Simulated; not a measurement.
Crystal: MnPt.

```
Pt Mn
1.0
     2.83000    0.00000    0.00000
     0.00000    2.83000    0.00000
     0.00000    0.00000    3.66000
Pt Mn
1 1
Direct
  0.50000 0.50000 0.50000
  0.00000 0.00000 0.00000
```

Below is the output of the program for this cell. Logs are shortened: lines on timing, memory, paths and dates and some standing lists are left out, and cuts for length are marked.

```text
Warning: RAYON_NUM_THREADS=2 ignored (pool sized by the plan → 2); use --threads N
The last accepted step is kept in <dir> (removed where the run ends without a failure and the disk answers)
LAPW: plane waves up to 8.656 Å⁻¹, error target 1.0e-3 eV per atom; small_component_spin mean_spin; Mn in spheres of 1.275 Å, 15 of its electrons in bands, Dirac shells []; Pt in spheres of 1.355 Å, 42 of its electrons in bands, Dirac shells [] (how accurate: hamiltonian.pseudopotentials.lapw.basis_error, Limitations)
Engine: dft, aarch64-unknown-linux-gnu
Pseudopotentials: kind: all_electron
Pseudopotential: Pt, LAPW, valence charge 42, lapw/all_electron/scalar/gaussian/Pt, Koelling and Harmon's equation, gaussian nucleus
Pseudopotential: Mn, LAPW, valence charge 15, lapw/all_electron/scalar/gaussian/Mn, Koelling and Harmon's equation, gaussian nucleus
Functional definition: RPBE
  parameter kappa = 0.804
  parameter beta = 0.06672455060314922
  exchange = rpbe_x(kappa = kappa, mu = beta*pi^2/3)
  correlation = pbe_c(beta = beta)
Crystal: 2 atoms, lattice volume = 29.313 Å³
Basis set: ecut = 285.4723463750563 eV, 311 PW (Γ), exchange–correlation at level 2
Bands: 37, of which v1, the nominal top of the filled ones, is band 29 counted from 1 (28 counted from 0)
Symmetry: 16 space group operations
Space group: P4/mmm (ITA 123), of the structure as read, at distance tolerance 3.1e-5 Å
Magnetic group: BNS 123.339 (UNI 999), of the structure as read, at distance tolerance 3.1e-5 Å
k-points: 60 of 567
Non-local potential: Pt, projectors of the file, none
Non-local potential: Mn, projectors of the file, none
Initial density: superposition of atomic densities (chi_scale 0.1, normalization cell)
Starting moments: Σ|m| = 4 μB on 1 of 2 sites
[... 102 lines left out ...]
SCF iter   3: F=-532504.736606 eV  HF=-532504.736606 eV  |F-HF|=1.16e-10  |Δ(HF+E_count)|=   8.00e-8  Δρ=2.16e-7 (↑2.16e-7 ↓1.84e-7)  dr2=8.67e-12  dr2_m=4.31e-12  M=4.469 μB ∫|m|=4.551 μB  ethr=7.52e-12 (applied; sched 1.00e-12)  ⟨swp⟩=3.0  Hψ=13476  notcnv=0
SCF 6 converged in 3 iterations: F = -532504.736606 eV  dr2 = 8.67e-12
relax step   6: F+E_penalty+E_count = -532504.73660574 eV  Δ(F+E_penalty+E_count) = -7.251e-5 eV  max|allowed force component| = 3.451e-31 eV/Å  Δτ_max = 0.0000 Å  P = -0.008 GPa  Ω = 31.118 Å³  stress off target by 1.14e-2 GPa  SCF on the basis re-selected at this cell (its energy is not comparable with the rows above)  (3 SCF iters)
basis re-selected at this cell: Δ(F+E_penalty+E_count) = -7.251e-5 eV, ΔP = -0.000 GPa vs the last step (what re-selecting the basis moved, after the strain that the cell walked since its last selection, with what the two solves' SCF thresholds leave and, on support functions, any second-order correction that the steps lacked; it is no measure of the basis error at this ecutwfc). The dense FFT grid was sized anew with the basis: this SCF ran on 18×18×20 points, the steps before it on 16×16×24, so part of this shift can come from that change (see relax.cell in the input reference). This SCF's stress stands 1.14e-2 GPa from its target on what of the cell is left free (relax.cell.stress_tol is 5.00e-2 GPa) and its largest allowed force component is 3.45e-31 eV/Å (relax.f_tol is 1.00e-2 eV/Å): within both
SCF converged after 3 iterations
Magnetization: 4.4690 μB (30.7345 up, 26.2655 down)
Absolute magnetization: 4.5506 μB (∫|ρ↑−ρ↓|)
Spin contamination: 0.0845 ħ² per cell (⟨S²⟩ above its minimum at these occupations)
Per-site moments (μB) at R_I (Å): [(0.4094610830705534, 1.3825041445205266), (4.00219771066403, 1.3007818287006205)]
Free energy (F): -532504.736606 eV
Harris-Foulkes:  -532504.736606 eV  (|F-HF|=1.16e-10)
Internal energy: -532504.731377 eV  (E = F + TS)
E sigma→0 (E₀):  -532504.733992 eV
Entropy (-TS):   -0.005228 eV (-2.614 meV/atom)
Fermi energy:    20.980528 eV
--- Per-component energies (eV) ---
  E_band       = -3778.479898
  E_kinetic    = 600848.418298
  E_xc         = -11138.019703
  E_electrostatic = -1122215.129972  (all electrons and nuclei)
  E_smearing   = -0.005228  (= −TS)
  E_closure    = 0.000000  (closes the sum)
  E_atoms      = -532489.500530  (free atoms, spherical and without spin; not in F)
  Σ components = -532504.736606   (vs F -532504.736606, Δ=0.00e0)
  Basis errors (estimates in eV, not in F): energy 2.6e-4 per atom: plane waves 2.2e-4 (1.2e-4 summed), levels above the bands 4.2e-84, relativity 9.6e-8, radial functions 3.7e-5, core shells 1.1e-7; eigenvalues (radial functions only) 2.1e-6; not estimated: angular momenta, meshes, grids; target (lapw.basis_error) 1.0e-3; muffin-tin radii Mn 1.301 Å, Pt 1.383 Å
--- Forces (eV/Å), atoms counted from 1 ---
  atom   1  Pt    -0.00000000    -0.00000000     0.00000000
  atom   2  Mn    -0.00000000    -0.00000000     0.00000000
  max |Σ_I F_I| component: 2.07e-30 eV/Å
--- Stress (GPa, compression-positive) ---
       -0.011433       0.000000       0.000000
        0.000000      -0.011433       0.000000
        0.000000       0.000000      -0.000280
  P = ⅓ Tr σ = -0.0077 GPa (-0.077 kbar)
--- Relaxed structure (5 steps of the walk, 5 accepted, 1 SCFs on fresh bases) ---
  F+E_penalty+E_count = -532504.73660574 eV   max|allowed force component| = 3.451e-31 eV/Å   (the final SCF, on the basis selected at the relaxed cell)
  cell:  # Å, volume = 31.1180 Å³
    - [2.9868818357176634, -9.2804329867799e-34, 0.0]
    - [-9.2804329867799e-34, 2.9868818357176634, 0.0]
    - [0.0, 0.0, 3.4879938787197187]
  atoms:
    - { symbol: Pt, position: [0.5, 0.5, 0.5] }
    - { symbol: Mn, position: [1.2334798672091398e-33, -2.807230042613904e-34, 0.0] }
```

Task: Write the input and the command behind it.

Result: Relaxation of cell and atoms with RPBE, collinear spin, ferromagnetic start. The files as run (others can give the same):

input.yaml
```yaml
crystal:
  lattice:
    - [2.83, 0.0, 0.0]
    - [0.0, 2.83, 0.0]
    - [0.0, 0.0, 3.66]
  atoms:
    - { symbol: Pt, position: [0.5, 0.5, 0.5] }
    - { symbol: Mn, position: [0.0, 0.0, 0.0], spin: 4.0 }
kpoints:
  mp_grid: { grid: [9, 9, 7] }
scf:
  occupations: { method: fermi_dirac, width: 0.05 }
hamiltonian:
  xc: rpbe
  pseudopotentials: { kind: all_electron, lapw: { basis_error: 0.001 } }
magnetization:
  spin_polarized: true
output:
  forces: true
  stress: true
relax:
  f_tol: 0.01
  max_steps: 60
  cell: {}
```

Potentials or basis: all-electron LAPW, scalar-relativistic.
Run with:
```sh
$ dft run input.yaml --threads 2 --pin off --max-ram 6144MiB --backend cpu --events-out ev --progress --plain --runs-dir out
```

Timing: the RPBE cell relaxation behind this (2 atoms in its input) took 2.4 min on 2 threads of Arm Neoverse V1, with a peak memory of 0.62 GiB. The host was shared, so the time is rough. The program was a development build.
